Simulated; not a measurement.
# Nb3B4 (Immm): band structure with r2SCAN

Aim: the band structure of Nb3B4 with r2SCAN.

All numbers are computed with an electronic-structure code; they aren't measurements. Logs are shortened: lines on timing, memory, paths and dates and some standing lists are left out, and cuts for length are marked.

## (1) The structure

The structure is orthorhombic, space group Immm (No. 71). The conventional cell has a = 3.137 Å, b = 3.305 Å, c = 14.820 Å, α = 90.00°, β = 90.00°, γ = 90.00°. Nb (site symmetry mmm) has 12 B at 2.42 to 2.47 Å as nearest neighbours. Nb (site symmetry mm2) is surrounded by 6 B at 2.42 to 2.47 Å. Around B (site symmetry mm2) lie 2 B at 1.86 Å. B (site symmetry mm2) has 3 B at 1.66 to 1.86 Å as nearest neighbours.

## (2) Band structure, r2SCAN

Contents of input.yaml:

```yaml
crystal:
  lattice:
    - [-1.5685, 1.6525, 7.41]
    - [1.5685, -1.6525, 7.41]
    - [1.5685, 1.6525, -7.41]
  atoms:
    - { symbol: Nb, position: [0.0, 0.5, 0.5] }
    - { symbol: Nb, position: [0.82, 0.82, 0.0] }
    - { symbol: Nb, position: [0.18, 0.18, 0.0] }
    - { symbol: B, position: [0.624, 0.624, 0.0] }
    - { symbol: B, position: [0.376, 0.376, 0.0] }
    - { symbol: B, position: [0.556, 0.056, 0.5] }
    - { symbol: B, position: [0.444, 0.944, 0.5] }
hamiltonian:
  xc: r2scan
  pseudopotentials: { kind: paw }
kpoints:
  mp_grid: { grid: [12, 12, 12] }
  band_path:
    path:
      - [[0.0, 0.0, 0.0], [-0.2612014086, 0.2612014086, 0.2612014086], [-0.4987681053, 0.4987681053, 0.0236347119], [-0.5, 0.5, 0.0], [-0.75, 0.25, 0.25], [-0.5, 0.0, 0.5], [-0.7387985914, -0.2612014086, 0.7387985914], [-0.5, -0.5, 0.5], [0.0, 0.0, 0.0], [-0.2624333033, 0.2624333033, -0.2624333033], [-0.5, 0.0, 0.0], [-0.75, 0.25, 0.25]]
      - [[-0.5012318947, 0.5012318947, -0.0236347119], [-0.2624333033, 0.2624333033, -0.2624333033]]
      - [[-0.7375666967, -0.2624333033, 0.2624333033], [-0.5, -0.5, 0.5]]
    npoints: 10
scf:
  occupations: { method: fermi_dirac, width: 0.05 }
  n_extra_bands: 17
output:
  forces: true
  stress: true
  eigenvalues: true
  fatbands: true
  write_density: true
  write_potential: true
  elf: true
  volumetric_format: npy
```

Potentials or basis: built-in PAW.

Launch:

```console
> dft run input.yaml --threads 4 --pin off --max-ram 11264MiB --backend cpu --events-out ev --progress --plain --runs-dir out
```

What it wrote:

```text
Warning: RAYON_NUM_THREADS=4 ignored (pool sized by the plan → 4); use --threads N
basis.fft_grid_basis auto: the FFT boxes are laid along the combinations [[1, -1, 0], [0, 1, 0], [0, 1, 1]] of the cell's own vectors, 4.557, 7.752 and 3.137 Å long. The dense box has 36×60×24 points. Along the cell's own vectors, as sized, it would have 60×60×60, 4.17 times as many. Of the 8 symmetry operations that the crystal satisfies within crystal.symmetry.tolerance (time reversal apart; of a slab, those that keep its plane) the dense box along the cell's own vectors carries 8, and the one as laid loses 6 of those. basis.fft_grid_basis: typed keeps the cell's own vectors: state it where this run's energies or levels are differenced outside the engine with another run's, or held beside a run that keeps those vectors. Those combinations have planes normal to reciprocal vector 3, as the cell's own vectors have. Each planar average written beside output.write_density, output.write_potential has a row for each plane of the box: 24. The volumetric files lie along those combinations, not along the cell's own vectors: a cube or XSF file states them, and fields.json those of NumPy files.
scf.n_extra_bands = 17 over 26 filled bands (N_el = 51.0): the run solves 43 bands
Engine: dft, x86_64-unknown-linux-gnu
Pseudopotentials: kind: paw
Pseudopotential: Nb, paw, valence charge 13, recommended cutoff 500 eV (meta_gga), Nb.paw
Pseudopotential: B, paw, valence charge 3, recommended cutoff 500 eV (meta_gga), B.paw
Functional definition: r2SCAN
  parameter k0 = 0.174
  parameter k1 = 0.065
  parameter a1 = 4.9479
  exchange = r2scan_x(k0 = k0, k1 = k1, a1 = a1)
  correlation = r2scan_c
Crystal: 7 atoms, lattice volume = 76.825 Å³
Basis set: ecut = 500 eV, 1957 PW (Γ), FFT grids on a1−a2, a2, a2+a3, exchange–correlation on 144×240×96 points (64 copies of the dense FFT grid, shifted against one another)
Bands: 43, of which v1, the nominal top of the filled ones, is band 26 counted from 1 (25 counted from 0)
Symmetry: 8 space group operations
Space group: Immm (ITA 71), of the structure as read, at distance tolerance 4.3e-5 Å
k-points: 280 of 1728
Non-local potential: Nb, projectors of the file, l = 0: 3, l = 1: 2, l = 2: 2, l = 3: 1
Non-local potential: B, projectors of the file, l = 0: 2, l = 1: 2, l = 2: 1
PAW form: soft (Blöchl's): semilocal exchange-correlation on the pseudo side does not see the compensation charge
PAW frozen core: Nb, regenerated for the run's functional (the file was generated under x = pbe(κ = 0.804, μ = 0.2195149727645171), c = pbe(β = 0.06672455060314922))
PAW frozen core: B, regenerated for the run's functional (the file was generated under x = pbe(κ = 0.804, μ = 0.2195149727645171), c = pbe(β = 0.06672455060314922))
PAW one-centre angular grid: Nb, 590 points (default); XC on 160 Gauss nodes
PAW one-centre angular grid: B, 302 points (default); XC on 160 Gauss nodes
Initial density: superposition of atomic densities (neutral atoms: chi_scale 0, normalization atom), corrected by the library's trained network
Initial wavefunctions: pseudopotential atomic-orbital guess
Functional: x = r2scan, c = r2scan; τ floored in thin density (d = 2e-4 eV/Å³)
SCF iter   1: F=—  HF=-14322.273637 eV  |F-HF|=—  |Δ(HF+E_count)|=         —  Δρ=8.86e-3  dr2=8.70e-2  dr2_τ=4.91e-1  ethr=1.77e-3  ⟨swp⟩=5.9  Hψ=51737  notcnv=0  defer=368
preconditioner: auto → Kerker (q_TF=auto, 2.548 Å⁻¹)  [metal: Δε(μ)=0.002 eV  Ē_g=10.376 eV  σ=0.050 eV  W_gap=0.01  n_scr=22 (ndim 8)  ℏωp=22.0 eV  f_vac=0.000  D(μ)=2.37/eV (n_scr^D=16)]
SCF iter   2: F=—  HF=-14322.339380 eV  |F-HF|=—  |Δ(HF+E_count)|=   6.57e-2  Δρ=5.38e-3  dr2=2.57e-2  dr2_τ=9.40e-4  ethr=1.71e-4  ⟨swp⟩=2.0  Hψ=20608  notcnv=0  defer=2352
SCF iter   3: F=—  HF=-14322.336900 eV  |F-HF|=—  |Δ(HF+E_count)|=   2.48e-3  Δρ=9.06e-4  dr2=2.73e-3  dr2_τ=3.70e-4  ethr=5.05e-5  ⟨swp⟩=2.9  Hψ=18638  notcnv=0  defer=2352
SCF iter   4: F=—  HF=-14322.336765 eV  |F-HF|=—  |Δ(HF+E_count)|=   1.35e-4  Δρ=3.89e-4  dr2=1.48e-4  dr2_τ=1.35e-5  ethr=5.36e-6  ⟨swp⟩=1.2  Hψ=9760  notcnv=0  defer=2352
SCF iter   5: F=—  HF=-14322.336755 eV  |F-HF|=—  |Δ(HF+E_count)|=   1.02e-5  Δρ=1.19e-4  dr2=6.13e-5  dr2_τ=4.13e-6  ethr=2.90e-7  ⟨swp⟩=2.4  Hψ=14363  notcnv=0  defer=2352
SCF iter   6: F=—  HF=-14322.336752 eV  |F-HF|=—  |Δ(HF+E_count)|=   3.39e-6  Δρ=3.37e-5  dr2=9.43e-7  dr2_τ=1.12e-7  ethr=1.20e-7  ⟨swp⟩=1.4  Hψ=9910  notcnv=0  defer=2352
SCF iter   7: F=-14322.336752 eV  HF=-14322.336752 eV  |F-HF|=1.09e-10  |Δ(HF+E_count)|=   1.02e-7  Δρ=9.58e-6  dr2=5.98e-8  dr2_τ=3.77e-9  ethr=1.96e-10  ⟨swp⟩=14.2  Hψ=81380  notcnv=0
SCF 1 converged in 7 iterations: F = -14322.336752 eV  dr2 = 5.98e-8
NSCF: frozen V_eff on 133 k-points
SCF converged after 7 iterations
Free energy (F): -14322.336752 eV
Harris-Foulkes:  -14322.336752 eV  (|F-HF|=1.09e-10)
Internal energy: -14322.316592 eV  (E = F + TS)
E sigma→0 (E₀):  -14322.326672 eV
Entropy (-TS):   -0.020160 eV (-2.880 meV/atom)
Fermi energy:    17.230755 eV
--- Per-component energies (eV) ---
  E_band       = -191.850790
  E_kinetic    = 1373.936054
  E_local      = -2195.589247  (includes V_loc(G=0)·N_el)
  E_nonlocal   = 396.587135
  E_hartree    = 695.969687
  E_xc         = -636.797781
  E_vxc        = -877.664276  (∫ρ·V_xc dr)
  E_paw        = -9589.020742  (= ΣΔE_a)
  E_vpaw       = -333.016963  (= ΣTr[D̂ρ^β])
  E_aug_tail   = 0.000007  (compensation charges beyond the density's cutoff)
  E_vtau       = 51.960255  (kinetic-family band-sum trace: ∫τ·v_τ [+ j·A + Jᵃ·Aᵃ] dr)
  E_ewald      = -4366.750646
  E_core_change = -0.651060  (= ΣΔE_core)
  E_smearing   = -0.020160  (= −TS)
  E_closure    = 0.000000  (closes the sum)
  Σ components = -14322.336752   (vs F -14322.336752, Δ=0.00e0)
--- Forces (eV/Å), atoms counted from 1 ---
  atom   1  Nb     0.00000000     0.00000000     0.00000000
  atom   2  Nb     0.00000000    -0.00000000    -0.46134843
  atom   3  Nb     0.00000000     0.00000000     0.46134843
  atom   4  B      0.00000000     0.00000000     0.43595588
  atom   5  B      0.00000000    -0.00000000    -0.43595588
  atom   6  B      0.00000000     0.00000000     2.70546038
  atom   7  B      0.00000000    -0.00000000    -2.70546038
  max |Σ_I F_I| component: 4.44e-16 eV/Å
--- Stress (GPa, compression-positive) ---
       -5.069928       0.000000      -0.000000
        0.000000      -6.538136      -0.000000
       -0.000000      -0.000000     -14.498452
  P = ⅓ Tr σ = -8.7022 GPa (-87.022 kbar)
--- Band table (eV; the first three rows and the last of 280) ---
  k-point 0: bands = ["-40.2330", "-39.8115", "-39.7201", "-15.7254", "-15.6509", "-15.4412", "-15.4088", "-15.1162", "-14.9452", "-14.9178", "-14.9089", "-14.7628", "3.1240", "6.0826", "7.8699", "11.8430", "12.7010", "12.9518", "13.5585", "13.6311", "13.8162", "13.8492", "14.0160", "14.9771", "17.8068", "17.9611", "18.4243", "18.5795", "18.8899", "19.6344", "19.7496", "19.9452", "20.1501", "20.3675", "20.5861", "21.7545", "22.6444", "23.1725", "24.0358", "24.0773", "24.8463", "25.2271", "25.3633"]
  k-point 1: bands = ["-40.2283", "-39.8044", "-39.7190", "-15.7192", "-15.6716", "-15.5007", "-15.3695", "-15.1377", "-14.9780", "-14.9294", "-14.9030", "-14.7960", "3.3384", "6.1513", "8.0980", "11.8670", "12.1054", "12.9363", "12.9821", "13.3746", "13.7547", "14.3145", "14.4382", "15.2163", "17.3466", "17.5839", "18.2263", "18.2658", "18.4603", "19.0710", "19.7025", "20.2561", "20.2948", "21.1760", "21.2402", "22.2361", "22.4924", "23.5982", "23.6445", "24.6484", "24.7437", "25.3722", "26.1773"]
  k-point 2: bands = ["-40.2154", "-39.7850", "-39.7161", "-15.7264", "-15.7009", "-15.5994", "-15.3273", "-15.1883", "-15.0380", "-14.9875", "-14.8995", "-14.8782", "3.9182", "6.3483", "8.6414", "11.2086", "11.8242", "12.0186", "12.5996", "13.4133", "13.8139", "14.5212", "14.8033", "15.0163", "16.1753", "17.7925", "18.0126", "18.1777", "18.2789", "18.6633", "19.9932", "20.0743", "20.6791", "22.0688", "22.0871", "22.3604", "22.9035", "23.8821", "24.0550", "24.7302", "25.5619", "26.6255", "26.6273"]
  k-point 279: bands = ["-40.2325", "-39.8145", "-39.7175", "-15.8003", "-15.6520", "-15.4433", "-15.2130", "-15.1115", "-15.0399", "-14.9356", "-14.9124", "-14.7702", "3.2344", "5.6489", "8.3562", "11.7671", "13.0003", "13.1324", "13.2270", "13.5850", "13.6267", "13.7116", "13.7244", "15.5808", "17.6690", "18.0339", "18.1672", "18.4551", "18.7138", "19.6214", "19.6661", "19.8640", "19.9653", "20.3110", "21.3271", "22.5566", "22.6614", "23.2233", "23.3050", "23.6048", "24.1855", "25.7921", "26.6296"]
```

Run time: 83 s. Hardware: 4 threads of Intel Xeon at 2.50GHz (Skylake/Cascade Lake), shared host; peak memory 1.2 GiB.

Results:

```
Free energy            : -14322.3368 eV
Pressure               : -8.7 GPa
Largest force          : 2.705 eV/Å
Band gap on the k mesh : none (metal or under the smearing width)
```

Forces in eV/Å, atoms in the order of the input:
```
Nb   0.000  0.000  0.000
Nb   0.000  0.000 -0.461
Nb   0.000  0.000  0.461
B    0.000  0.000  0.436
B    0.000  0.000 -0.436
B    0.000  0.000  2.705
B    0.000  0.000 -2.705
```

Stress tensor (GPa, compression positive):
```
 -5.07   0.00   0.00
  0.00  -6.54   0.00
  0.00   0.00 -14.50
```

Levels at the corners of the path, in eV from the Fermi level:
| point | band 22 | band 23 | band 24 | band 25 | band 26 | band 27 | band 28 | band 29 |
| --- | --- | --- | --- | --- | --- | --- | --- | --- |
| Γ | -3.38 | -3.21 | -2.25 | 0.58 | 0.73 | 1.19 | 1.35 | 1.66 |
| X | -2.68 | -2.61 | -2.53 | -0.88 | -0.42 | -0.15 | 0.80 | 1.17 |
| L | -4.14 | -3.59 | -1.32 | -1.17 | 2.37 | 2.72 | 2.94 | 3.47 |
| T | -4.15 | -3.60 | -1.31 | -1.14 | 2.53 | 2.65 | 2.96 | 3.53 |
| W | -4.11 | -3.59 | -1.34 | -1.11 | 2.53 | 2.73 | 2.88 | 3.51 |
| R | -2.77 | -2.69 | -2.44 | -1.05 | -0.30 | 0.23 | 0.27 | 1.50 |
| X1 | -2.68 | -2.61 | -2.53 | -0.88 | -0.42 | -0.15 | 0.80 | 1.17 |
| Z | -3.52 | -3.51 | -1.65 | 0.44 | 0.80 | 0.94 | 1.22 | 1.48 |
| Γ | -3.38 | -3.21 | -2.25 | 0.58 | 0.73 | 1.19 | 1.35 | 1.66 |
| Y | -2.67 | -2.11 | -1.04 | -1.00 | -0.92 | -0.26 | 1.47 | 1.48 |
| S | -2.46 | -2.13 | -1.42 | -1.13 | -0.45 | -0.13 | 1.09 | 1.57 |
| W | -4.11 | -3.59 | -1.34 | -1.11 | 2.53 | 2.73 | 2.88 | 3.51 |
| L1 | -4.14 | -3.59 | -1.32 | -1.17 | 2.37 | 2.72 | 2.94 | 3.47 |
| Y | -2.67 | -2.11 | -1.04 | -1.00 | -0.92 | -0.26 | 1.47 | 1.48 |
| Y1 | -2.67 | -2.11 | -1.04 | -1.00 | -0.92 | -0.26 | 1.47 | 1.48 |
| Z | -3.52 | -3.51 | -1.65 | 0.44 | 0.80 | 0.94 | 1.22 | 1.48 |

Caveat: the PAW data sets come from PBE, with cores solved anew for the run's functional, which leaves a small shift of forces and pressure; forces of over 1 eV/Å show positions far from the minimum, so gaps and moduli don't describe the material at rest.
